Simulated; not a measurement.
# SrSnP (P4/nmm): electronic heat capacity and spin susceptibility from the density of states

Theory: DFT PBE, scalar-relativistic, plane waves, PAW.

Settings: cutoff 420 eV, Γ-centred mesh 8×8×4 on the computed 6-atom cell, Gaussian smearing of 0.10 eV; no spin polarisation.

Relaxed cell: P4/nmm, a = 4.391 Å, b = 4.391 Å, c = 9.042 Å, α = 90.00°, β = 90.00°, γ = 90.00°, 6 atoms in the primitive cell. Whether it is the stable form of this composition wasn't checked.

The density of states at the Fermi level is 1.859 states/eV in the cell of 6 atoms (2 formula units; both spins, tetrahedra on a 12×12×6 mesh).

Q: What Sommerfeld coefficient and Pauli susceptibility does this give?

A: Per formula unit N(E_F) = 0.929 states/eV. γ = (π²/3) k_B² N(E_F) N_A = 2.357 mJ/(mol K²) per state/eV, so γ = 2.2 mJ/(mol K²), a mole of formula units. χ_P = μ_B² N(E_F) N_A = 3.23×10⁻⁵ emu/mol per state/eV gives 3.0×10⁻⁵ emu/mol. This is the bare band result: a measured γ of the same phase is as a rule larger by a factor 1 + λ from phonons and spin fluctuations, the spin part of χ is larger by the Stoner factor, and a measured χ also holds orbital and core terms. N(E_F) at one energy is sensitive to the mesh where the density of states has sharp peaks.

Cost: 1 run of about 2 core-minutes, on Arm Neoverse V2 (shared hosts).